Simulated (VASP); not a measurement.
Runs of VASP 6.6.1 on CaNi2. Symmetry: Fd-3m, No. 227, cubic system. Conventional cell: a = 7.125 Å, b = 7.125 Å, c = 7.125 Å, α = 90.00°, β = 90.00°, γ = 90.00°. Around Ni (site symmetry -3m) lie 6 Ni at 2.52 Å. Ca (site symmetry -43m) has 12 Ni at 2.95 Å and 4 Ca at 3.09 Å as nearest neighbours. The cell is a database's computed one.

| level | gap on the mesh (eV) | pressure (GPa) | moment (μB) | relaxed volume (Å³/atom) |
| --- | --- | --- | --- | --- |
| optB88-vdW | none | 0.0 | 0.00 | 15.28 |
| rev-vdW-DF2 | none | 0.0 | 0.00 | 15.10 |
| vdW-DF2 | none | 0.0 | 0.00 | 16.53 |
| BEEF-vdW | none | 0.0 | 0.00 | (a) |
| r2SCAN | none | 0.0 | 0.67 | 15.10 |

Alike in all rows: task relaxation of cell and atoms; potentials or basis VASP PAW PBE potentials, release 64 (Ni, Ca_sv); spin collinear, ferromagnetic start; cell relaxed; k mesh 7 × 7 × 7; cutoff (eV) 600; smearing fermi-dirac 0.05 eV.

Task: Fill in the values left out.

Result: (a) 15.81.

Caveats: the PAW data sets were made with another functional, which shifts forces and pressure a little.

A gap of «none» marks a metal or a gap under the smearing width.

Runs at the PBE level aren't shown here.

Timing: 5 timed runs behind this (inputs of 6 atoms) needed 8.3 to 18 min of wall time each (median 14 min), on one MPI rank of Intel Xeon Platinum 8488C (Sapphire Rapids). For example: rev-vdW-DF2 cell relaxation, 8.3 min; r2SCAN cell relaxation, 18 min. Each time covers all that its run computed. The hosts were shared, so the times are rough.
